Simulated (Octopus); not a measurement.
# BaO under changes of volume

One of the cells (20.797 Å³/atom); the others are scaled copies at fixed shape and fractional positions:

```
Ba O
1.0
     0.00000    2.75000    2.75000
     2.75000    0.00000    2.75000
     2.75000    2.75000    0.00000
Ba O
1 1
Direct
  0.00000 0.00000 0.00000
  0.50000 0.50000 0.50000
```

```yaml
Program: Octopus 16.4
Functional: PBE
Potentials_or_basis: pseudodojo_pbe (PseudoDojo 0.5, PBE)
Grid_spacing: 0.130 Å
k_mesh: 8 × 8 × 8
Occupations: fermi-dirac, width 0.05 eV
Spin: no spin polarisation
```

```tsv
volume (Å³/atom)	energy over the lowest point (meV/atom)	gap on the mesh (eV)
19.549	52.69	1.74
19.965	?	?
20.381	17.92	1.91
20.797	7.81	1.98
21.213	2.04	2.05
21.629	0.00	2.11
22.045	1.78	2.17
```

Problem. What does the run at 19.965 Å³/atom give?

Solution. Energy over the lowest point 32.62 meV/atom; gap on the mesh 1.83 eV.

Worked out: A Birch-Murnaghan fit of order 3 (a polynomial in V^(-2/3)) to the other rows has its minimum at 21.64 Å³/atom with B0 = V·E''(V) = 72 GPa and B' = 3.6. It gives 32.75 meV/atom at 19.965 Å³/atom, against the run's 32.62. A parabola through the other rows of the gap, of slope 4.01 eV per unit of ln V (its deformation potential) there, gives 1.83 eV, against the run's 1.83.

Energies are extrapolated to zero smearing.

Caveats: the files of the heavy main-group elements may lack f projectors, which makes oxides come out too large; spin-orbit coupling is left out, which moves the levels of the heavy elements.

A mesh can miss the band edges.

Timing: 7 timed runs behind this (PBE equation of state; inputs of 2 atoms) took 3.8 to 4.3 min of wall time each (median 4.1 min), on one thread of Intel Xeon Platinum 8488C (Sapphire Rapids). Launch command: `OMP_NUM_THREADS=1 octopus > out.log`. The hosts were shared with other jobs.
